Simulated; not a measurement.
Level of theory: DFT PBE, scalar-relativistic, plane waves, PAW. Settings: cutoff 420 eV, Γ-centred meshes no coarser than 0.19 Å⁻¹ for metals and 0.3 Å⁻¹ for insulators (2π included), Gaussian smearing.

These are static lattice energies at zero pressure. Only the structures computed here compete, so a lower one can exist. The k mesh leaves about 4 meV/atom of noise in metals. Spin–orbit coupling is left out. No run is spin-polarised.

6 distinct structures were compared, and only named types are asked about.

Question: Which is lower for Mg₃Au, the Cu3Au (L1_2) or the Na3As structure, and by how much?

Answer: The Na3As structure, by 58 meV/atom. It takes 20.5 Å³/atom against 19.4.

Question: Which is lower for Mg₃Au, the Na3As or the A15 structure, and by how much?

Answer: The Na3As structure, by 103 meV/atom. It takes 20.5 Å³/atom against 19.7.

Question: Which is lower for Mg₃Au, the A15 or the TiAl3 (D0_22) structure, and by how much?

Answer: The TiAl3 (D0_22) structure, by 30 meV/atom. It takes 19.3 Å³/atom against 19.7.

Timing: 8 of the runs behind this (PBE cell relaxation) took 13 s to 5.9 min of wall time each (median 43 s), on 1 to 4 threads of various Arm Neoverse and Intel Xeon processors (where recorded). Some hosts were shared with other jobs. The program was a development build.
